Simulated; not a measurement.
ZnGeAs2:

```xyz
8
Lattice="-2.8350 2.8350 5.5750 2.8350 -2.8350 5.5750 2.8350 2.8350 -5.5750" Properties=species:S:1:pos:R:3 pbc="T T T"
As    1.4175   -1.3381    4.1813
As    1.3381    1.4175    6.9688
As    1.4175    4.1731   -1.3937
As    1.4969    1.4175    1.3938
Ge    2.8350    0.0000    2.7875
Ge    0.0000    0.0000    5.5750
Zn    0.0000    2.8350    2.7875
Zn    0.0000    0.0000    0.0000
```

Base run:

| Property | Result |
| --- | --- |
| Program | unnamed code |
| Functional | r2SCAN |
| Potentials or basis | built-in PAW |
| Cutoff | 500 eV (not typed: the program's choice for these potentials) |
| k mesh | 7 × 7 × 7 |
| Occupations | fermi-dirac, width 0.05 eV |
| Spin | no spin polarisation |

Its results: band gap on the k mesh 0.77 eV, direct; pressure 0.9 GPa; largest force 0.790 eV/Å.

Problem. The run is repeated on the same cell with these changes: functional from r2SCAN to PBEsol; cutoff from 500 eV (not typed: the program's choice for these potentials) to 420 eV (not typed: the program's choice for these potentials). What comes out?

Solution. Band gap on the k mesh 0.27 eV, direct; pressure 0.5 GPa; largest force 0.871 eV/Å.

r2SCAN gives the wider gap, since meta-GGAs in the generalised Kohn-Sham scheme recover part of the derivative discontinuity.

Caveats: the PAW data sets come from PBE, with cores solved anew for the run's functional, which leaves a small shift of forces and pressure.

Wall time of the runs with 8 atoms in the input: PBEsol band structure, 81 s; r2SCAN band structure, 91 s. They ran on 4 threads of Arm Neoverse V1. Launch command: `dft run input.yaml --threads 4 --pin off --max-ram 11264MiB --backend cpu --events-out ev --progress --plain --runs-dir out`. Each time covers all that its run computed. The hosts were shared, so the times are rough. The program was a development build.
